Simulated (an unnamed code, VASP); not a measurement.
# LiCl: VASP beside the unnamed code

Wanted: the spread between two codes on one cell, functional and k mesh. The cell is taken from a series of runs on this material, whose earlier steps may have relaxed, scaled, displaced or heated it; both programs get it as it stands.

Method: plane waves, with VASP 6.6.1 beside it; PBEsol, in the unnamed code.

## Step 1: The structure

Symmetry: Fm-3m, No. 225, cubic system. The conventional cell has a = 5.063 Å, b = 5.063 Å, c = 5.063 Å, α = 90.00°, β = 90.00°, γ = 90.00°. Li has 6 Cl at 2.53 Å nearest. Nearest to Cl lie 6 Li at 2.53 Å. Farther neighbours and most contacts between anions are not listed.

## Step 2: unnamed code: single point, PBEsol

The unnamed code runs on its PAW soft_1 files.

A single point takes one fixed geometry, so differences don't come from the geometry; what else differs is listed under the comparison.

File input.yaml:

```yaml
crystal:
  lattice:
    - [0.0, 2.5313852836, 2.5313852836]
    - [2.5313852836, 0.0, 2.5313852836]
    - [2.5313852836, 2.5313852836, 0.0]
  atoms:
    - { symbol: Li, position: [0.0, 0.0, 0.0] }
    - { symbol: Cl, position: [0.5, 0.5, 0.5] }
kpoints:
  mp_grid: { grid: [8, 8, 8] }
  band_path:
    path:
      - [[0.0, 0.0, 0.0], [0.5, 0.0, 0.5], [0.5, 0.25, 0.75], [0.375, 0.375, 0.75], [0.0, 0.0, 0.0], [0.5, 0.5, 0.5], [0.625, 0.25, 0.625], [0.5, 0.25, 0.75], [0.5, 0.5, 0.5], [0.375, 0.375, 0.75]]
      - [[0.625, 0.25, 0.625], [0.5, 0.0, 0.5]]
    npoints: 6
scf:
  occupations: { method: fixed }
  n_extra_bands: 6
hamiltonian:
  xc: pbesol
  pseudopotentials: { kind: paw, paw: { folder: soft_1 }, xc_functional: pbe }
output:
  optics:
    e_range: [0, 14]
    de: 0.025
    sigma: 0.1
    nscf_kmesh: { grid: [12, 12, 12] }
    kdotp_interpolation: "on"
    bands: { spectra_wanted_up_to: 14 }
  write_bands: true
```

Started as:

```console
$ dft run input.yaml --threads 4 --pin off --max-ram 8192MiB --backend cpu --events-out ev --progress --plain --runs-dir out
```

Numbers of over 12 decimals in the logs are rounded to 6 here.

The program printed:

```text
scf.n_extra_bands = 6 over 5 filled bands (N_el = 10.0): the run solves 11 bands
Engine: dft, x86_64-unknown-linux-gnu
Pseudopotentials: kind: paw
Pseudopotential: Li, paw, valence charge 3, recommended cutoff 420 eV (normal), soft_1/Li.paw
Pseudopotential: Cl, paw, valence charge 7, recommended cutoff 420 eV (normal), soft_1/Cl.paw
Functional definition: PBEsol
  exchange = pbesol_x
  correlation = pbesol_c
Crystal: 2 atoms, lattice volume = 32.442 Å³
Basis set: ecut = 420 eV, 609 PW (Γ)
Bands: 11, of which v1, the nominal top of the filled ones, is band 5 counted from 1 (4 counted from 0)
Symmetry: 48 space group operations
Space group: Fm-3m (ITA 225), of the structure as read, at distance tolerance 3.2e-5 Å
k-points: 29 of 512
Non-local potential: Li, projectors of the file, l = 0: 3, l = 1: 2, l = 2: 1
Non-local potential: Cl, projectors of the file, l = 0: 2, l = 1: 2, l = 2: 1
PAW form: soft (Blöchl's): semilocal exchange-correlation on the pseudo side does not see the compensation charge
PAW frozen core: Cl, regenerated for the run's functional, and the local potential with it (the file was generated under x = pbe(κ = 0.804, μ = 0.219515), c = pbe(β = 0.066725))
PAW one-centre angular grid: Li, 110 points (default); XC on 64 Gauss nodes
PAW one-centre angular grid: Cl, 110 points (default); XC on 64 Gauss nodes
Initial density: superposition of atomic densities (chi_scale 0.1, normalization cell, long waves kept (reshape's long-wave potential 0.00 eV rms))
Initial wavefunctions: pseudopotential atomic-orbital guess
Functional: x = pbesol(κ = 0.804, μ = 0.123457), c = pbesol(β = 0.046)
SCF iter   1: F=—  HF=-1267.479433 eV  |F-HF|=—  |Δ(HF+E_count)|=         —  Δρ=2.89e-2  dr2=2.02e-1  ethr=3.10e-3  ⟨swp⟩=5.6  Hψ=1900  notcnv=0  defer=98
preconditioner: auto → none  [insulator: Δε(μ)=5.960 eV  Ē_g=15.686 eV  n_scr=8 (ndim 8)  ℏωp=18.4 eV  f_vac=0.000  ε∞_Penn≈2.4]
SCF iter   2: F=—  HF=-1267.475760 eV  |F-HF|=—  |Δ(HF+E_count)|=   3.67e-3  Δρ=1.33e-2  dr2=3.87e-2  ethr=2.02e-3  ⟨swp⟩=2.1  Hψ=625  notcnv=0  defer=104
SCF iter   3: F=—  HF=-1267.481679 eV  |F-HF|=—  |Δ(HF+E_count)|=   5.92e-3  Δρ=2.68e-3  dr2=1.71e-3  ethr=3.87e-4  ⟨swp⟩=3.1  Hψ=469  notcnv=0  defer=107
SCF iter   4: F=—  HF=-1267.481782 eV  |F-HF|=—  |Δ(HF+E_count)|=   1.03e-4  Δρ=3.72e-4  dr2=4.23e-5  ethr=1.71e-5  ⟨swp⟩=3.2  Hψ=470  notcnv=0  defer=111
SCF iter   5: F=—  HF=-1267.481818 eV  |F-HF|=—  |Δ(HF+E_count)|=   3.59e-5  Δρ=4.74e-5  dr2=8.45e-7  ethr=4.23e-7  ⟨swp⟩=2.0  Hψ=364  notcnv=0  defer=107
SCF iter   6: F=—  HF=-1267.481818 eV  |F-HF|=—  |Δ(HF+E_count)|=   4.43e-7  Δρ=4.39e-6  dr2=4.87e-9  ethr=8.45e-9  ⟨swp⟩=2.4  Hψ=416  notcnv=0  defer=45
SCF iter   7: F=—  HF=-1267.481818 eV  |F-HF|=—  |Δ(HF+E_count)|=   2.36e-9  Δρ=3.29e-7  dr2=1.79e-11  ethr=4.87e-11  ⟨swp⟩=2.1  Hψ=377  notcnv=0  defer=45
SCF iter   8: F=-1267.481818 eV  HF=-1267.481818 eV  |F-HF|=2.27e-13  |Δ(HF+E_count)|=  2.73e-11  Δρ=3.00e-8  dr2=2.73e-13  ethr=1.00e-12  ⟨swp⟩=8.6  Hψ=1678  notcnv=0
SCF 1 converged in 8 iterations: F = -1267.481818 eV  dr2 = 2.73e-13
  greatest PAW one-centre occupation: 0.999 electrons in one spin orbital (limit 2), on the Li atom at site 0 (counted from 0), in its partial waves of l = 0
NSCF: frozen V_eff on 62 k-points
NSCF: frozen V_eff on 72 k-points
[...]
output.optics: what the bands over the 16 summed would add to eps1, eps2 and the energy-loss function is held between a lower and an upper bound (5 Lanczos steps). eps1, eps2 and their loss function (loss_summed_bands) are given on every row as the summed bands alone make them. Along an axis, on a row where the two bounds hold the loss function to about 1 % of the greater of itself and 0.5 % of |1/eps|, its cell (loss_completed) is given, with the completed eps1 and eps2 that it is formed of (a cell that is left empty reads nan in the table and null in the record). The two bounds hold it so along every axis on all 561 rows up to 14.000 eV. [rest of the remark cut]
SCF converged after 8 iterations
Free energy (F): -1267.481818 eV
Harris-Foulkes:  -1267.481818 eV  (|F-HF|=2.27e-13)
Internal energy: -1267.481818 eV  (E = F + TS)
E sigma→0 (E₀):  -1267.481818 eV
Fermi energy:    1.980499 eV
--- Per-component energies (eV) ---
  E_band       = -99.833320
  E_kinetic    = 169.771276
  E_local      = -318.255280  (includes V_loc(G=0)·N_el)
  E_nonlocal   = 12.064858
  E_hartree    = 92.493994
  E_xc         = -115.995036
  E_vxc        = -128.554798  (∫ρ·V_xc dr)
  E_paw        = -664.381482  (= ΣΔE_a)
  E_vpaw       = -19.847741  (= ΣTr[D̂ρ^β])
  E_aug_tail   = 0.000372  (compensation charges beyond the density's cutoff)
  E_ewald      = -443.258952
  E_core_change = 0.078432  (= ΣΔE_core)
  E_smearing   = -0.000000  (= −TS)
  E_closure    = 0.000000  (closes the sum)
  Σ components = -1267.481818   (vs F -1267.481818, Δ=0.00e0)
--- Band table (eV; the first three rows and the last of 29) ---
  k-point 0: bands = [... 1 lower, -11.5550, 1.9805, 1.9805, 1.9805, 8.3387, 13.6537, 13.6537, 13.6537, ... 2 higher]
  k-point 1: bands = [... 1 lower, -11.4717, 1.4098, 1.9355, 1.9355, 8.8092, 12.9219, 13.6141, 13.6141, ... 2 higher]
  k-point 2: bands = [... 1 lower, -11.2582, 0.2736, 1.8332, 1.8332, 9.1457, 12.5200, 12.5200, 12.9148, ... 2 higher]
  k-point 28: bands = [... 1 lower, -10.6512, -0.3327, -0.3327, 0.8299, 11.5094, 12.0547, 12.3138, 12.3138, ... 2 higher]
```

Wall time 2 s (4 threads of Intel Xeon Platinum 8559C (Emerald Rapids), shared host); peak memory 0.58 GiB.

In the SCF lines HF is the Harris–Foulkes energy and dr2 the Hartree energy of the density residual, in eV; the loop may stop once dr2 is under the threshold and the program's other checks hold. Hψ counts applications of the Hamiltonian.

## Step 3: VASP: single point, PBEsol

The same cell, functional and mesh now go to VASP, with its own data sets.

Lines of VASP's logs that name or quote its potential files are left out.

File INCAR:

```
SYSTEM = LiCl
  PREC = Accurate
  ENCUT = 520
  EDIFF = 1E-7
  ISMEAR = 0
  SIGMA = 0.01
  LREAL = .False.
  LASPH = .True.
  NELM = 80
  ALGO = Normal
  ISIF = 2
  LWAVE = .False.
  LCHARG = .False.
  GGA = PS
  NBANDS = 12
```

File POSCAR:

```
LiCl
1.0
    0.0000000000      2.5313852836      2.5313852836
    2.5313852836      0.0000000000      2.5313852836
    2.5313852836      2.5313852836      0.0000000000
Li Cl
1 1
Direct
    0.0000000000      0.0000000000      0.0000000000
    0.5000000000      0.5000000000      0.5000000000
```

File KPOINTS:

```
Automatic mesh
0
Gamma
  8 8 8
  0 0 0
```

Potentials, in the order of the species: Li_sv and Cl (PBE family, release 64).

Started as:

```console
$ mpirun -np 1 vasp_std > vasp.out
```

The program printed:

```text
[banner, memory and clock lines left out]
POSCAR found type information on POSCAR LiCl
 POSCAR found :  2 types and       2 ions
|                                                                             |
|                                                                             |
|     You enforced a specific xc type in the INCAR file but a different       |
|     [... a line on the potential file left out ...]
|     I HOPE YOU KNOW WHAT YOU ARE DOING!                                     |
|                                                                             |

 LDA part: xc-table for (Slater+PW92), standard interpolation
 POSCAR, INCAR and KPOINTS ok, starting setup
 FFT: planning ... GRIDC
 FFT: planning ... GRID_SOFT
 FFT: planning ... GRID
 WAVECAR not read
 entering main loop
N       E                     dE             d eps       ncg     rms          rms(c)
DAV:   1     0.399405181823E+02    0.39941E+02   -0.41149E+03   696   0.764E+02
DAV:   2    -0.534477332455E+01   -0.45285E+02   -0.42934E+02   872   0.146E+02
DAV:   3    -0.762977089799E+01   -0.22850E+01   -0.22776E+01   940   0.338E+01
DAV:   4    -0.769050611611E+01   -0.60735E-01   -0.60701E-01   920   0.531E+00
DAV:   5    -0.769132266725E+01   -0.81655E-03   -0.81652E-03   944   0.545E-01    0.234E+00
DAV:   6    -0.763858412092E+01    0.52739E-01   -0.10087E-01   864   0.149E+00    0.158E+00
DAV:   7    -0.763736752182E+01    0.12166E-02   -0.33111E-02  1084   0.972E-01    0.758E-01
DAV:   8    -0.763911813236E+01   -0.17506E-02   -0.33187E-03   868   0.403E-01    0.108E-01
DAV:   9    -0.763910390738E+01    0.14225E-04   -0.13481E-04   880   0.805E-02    0.347E-02
DAV:  10    -0.763912734902E+01   -0.23442E-04   -0.41058E-05   828   0.450E-02    0.256E-02
DAV:  11    -0.763912807856E+01   -0.72954E-06   -0.50882E-06   864   0.145E-02    0.200E-03
DAV:  12    -0.763912817087E+01   -0.92312E-07   -0.15782E-07   844   0.326E-03
   1 F= -.76391282E+01 E0= -.76391282E+01  d E =-.163438E-80
```

From OUTCAR (step 3):

```text
 ion  position               nearest neighbor table
   1  0.000  0.000  0.000-   2 2.53   2 2.53   2 2.53   2 2.53   2 2.53   2 2.53
   2  0.500  0.500  0.500-   1 2.53   1 2.53   1 2.53   1 2.53   1 2.53   1 2.53

----------------------------------------------------------------------------------------

  volume of cell :      32.4418

  direct lattice vectors                    reciprocal lattice vectors
     0.000000000  2.531385284  2.531385284    -0.197520308  0.197520308  0.197520308
     2.531385284  0.000000000  2.531385284     0.197520308 -0.197520308  0.197520308
     2.531385284  2.531385284  0.000000000     0.197520308  0.197520308 -0.197520308

 Following reciprocal coordinates:
            Coordinates               Weight
  0.000000  0.000000  0.000000      1.000000
  0.125000  0.000000  0.000000      8.000000
  0.250000  0.000000  0.000000      8.000000
  0.375000  0.000000  0.000000      8.000000
  0.500000  0.000000  0.000000      4.000000
  0.125000  0.125000  0.000000      6.000000
  0.250000  0.125000  0.000000     24.000000
  0.375000  0.125000  0.000000     24.000000
  0.500000  0.125000  0.000000     24.000000
 -0.375000  0.125000  0.000000     24.000000
 -0.250000  0.125000  0.000000     24.000000
 -0.125000  0.125000  0.000000     12.000000
  0.250000  0.250000  0.000000      6.000000
  0.375000  0.250000  0.000000     24.000000
  0.500000  0.250000  0.000000     24.000000
 -0.375000  0.250000  0.000000     24.000000
 -0.250000  0.250000  0.000000     12.000000
  0.375000  0.375000  0.000000      6.000000
  0.500000  0.375000  0.000000     24.000000
 -0.375000  0.375000  0.000000     12.000000
  0.500000  0.500000  0.000000      3.000000
  0.375000  0.250000  0.125000     24.000000
  0.500000  0.250000  0.125000     48.000000
 -0.375000  0.250000  0.125000     24.000000
 [... further k-points ...]
   k-points           NKPTS =     29   k-points in BZ     NKDIM =     29   number of bands    NBANDS=     12
   number of dos      NEDOS =    301   number of ions     NIONS =      2
[...]
band No.  band energies     occupation
      1     -41.9111      2.00000
      2     -12.0256      2.00000
      3      -2.0678      2.00000
      4       0.1137      2.00000
      5       0.4002      2.00000
      6       8.0971      0.00000
      7      10.1381      0.00000
      8      10.7596      0.00000
      9      13.3452      0.00000
     10      16.6412      0.00000
     11      18.2655      0.00000
     12      19.1283      0.00000

 k-point    10 :      -0.3750    0.1250    0.0000
  band No.  band energies     occupation
      1     -41.9113      2.00000
      2     -12.0619      2.00000
      3      -1.9375      2.00000
      4       0.0115      2.00000
      5       0.5432      2.00000
      6       8.1389      0.00000
      7      10.4478      0.00000
      8      10.5819      0.00000
      9      13.1249      0.00000
     10      16.4237      0.00000
     11      17.5734      0.00000
     12      18.7496      0.00000

 k-point    11 :      -0.2500    0.1250    0.0000
  band No.  band energies     occupation
      1     -41.9123      2.00000
      2     -12.2611      2.00000
      3      -1.2098      2.00000
      4       0.0941      2.00000
      5       0.7196      2.00000
      6       8.4623      0.00000
      7      10.9868      0.00000
      8      11.0040      0.00000
      9      11.9368      0.00000
     10      14.5067      0.00000
     11      16.7854      0.00000
     12      17.4458      0.00000

 k-point    12 :      -0.1250    0.1250    0.0000
  band No.  band energies     occupation
      1     -41.9137      2.00000
      2     -12.4876      2.00000
      3      -0.2851      2.00000
      4       0.4013      2.00000
      5       0.8265      2.00000
      6       8.2488      0.00000
      7      11.2101      0.00000
      8      11.9969      0.00000
      9      12.1922      0.00000
     10      13.3309      0.00000
     11      15.4240      0.00000
     12      16.3832      0.00000

 [... further k-points ...]

------------------------ aborting loop because EDIFF is reached ----------------------------------------

  FORCE on cell =-STRESS in cart. coord.  units (eV):
  Direction    XX          YY          ZZ          XY          YZ          ZX
  --------------------------------------------------------------------------------------
  augment    -1.08670    -1.08670    -1.08670     0.00007     0.00007     0.00007
  -------------------------------------------------------------------------------------
  Total       -0.0091261     -0.0091261     -0.0091261      0.0000000      0.0000000     -0.0000000
  in kB       -0.4507047     -0.4507047     -0.4507047      0.0000000      0.0000000     -0.0000000
  external PRESSURE =      -0.4507047 kB  Pullay stress =       0.0000000 kB

 VOLUME and BASIS-vectors are now :
 -----------------------------------------------------------------------------
  energy-cutoff  :      520.00
  volume of cell :       32.44
      direct lattice vectors                 reciprocal lattice vectors
     0.000000000  2.531385284  2.531385284    -0.197520308  0.197520308  0.197520308
     2.531385284  0.000000000  2.531385284     0.197520308 -0.197520308  0.197520308
     2.531385284  2.531385284  0.000000000     0.197520308  0.197520308 -0.197520308

 POSITION                                       TOTAL-FORCE (eV/Angst)
 -----------------------------------------------------------------------------------
      0.00000      0.00000      0.00000         0.000000     -0.000000      0.000000
      2.53139      2.53139      2.53139        -0.000000      0.000000     -0.000000
 -----------------------------------------------------------------------------------
    total drift:                                0.000000      0.000000      0.000000

  FREE ENERGIE OF THE ION-ELECTRON SYSTEM (eV)
  ---------------------------------------------------
  free  energy   TOTEN  =        -7.6391281709 eV

  energy  without entropy=       -7.6391281709  energy(sigma->0) =       -7.63912817

[... 12 further parts left out ...]
```

The run ends at a pressure of -0.05 GPa.

## Step 4: Differences

Known differences besides the potentials themselves: fixed occupations in the unnamed code, narrow Gaussian smearing in VASP; the cutoff is 420 eV in the unnamed code and 520 eV in VASP; the unnamed code makes its cores anew for this functional, VASP keeps those of its PBE data sets. Total energies have different zeros and are not compared.

Compared:

| quantity | unnamed code | VASP | difference |
| --- | --- | --- | --- |
| gap on the k mesh (eV) | 6.358 | 6.365 | -0.007 |

A gap on the mesh is an upper bound, since the band edges may lie between its points.

## Step 5: Results

| Property | Result |
| --- | --- |
| difference in gap on the k mesh (single point, PBEsol) | -0.0070 eV |

What this shows: The difference in gap on the k mesh is -0.0070 eV (single point, PBEsol), within the 0.08 eV picked in this series as the mark of a large difference. How closely two codes agree says nothing of how well the functional describes the real material.

[Lines on the potential files, build, host, timing and source positions are cut from VASP's logs without a mark.]

[Logs are printed without paths, hosts, clocks, repeated set-up lines and the standing remarks that a program may print on its own settings, such as how far it seeks lower states.]

[Hosts, paths, dates, database ids (printed as entryN), source tags and the programs' standing remarks are cut or masked in the printed files.]

[VASP runs that did not converge can be left out without a line of their own.]
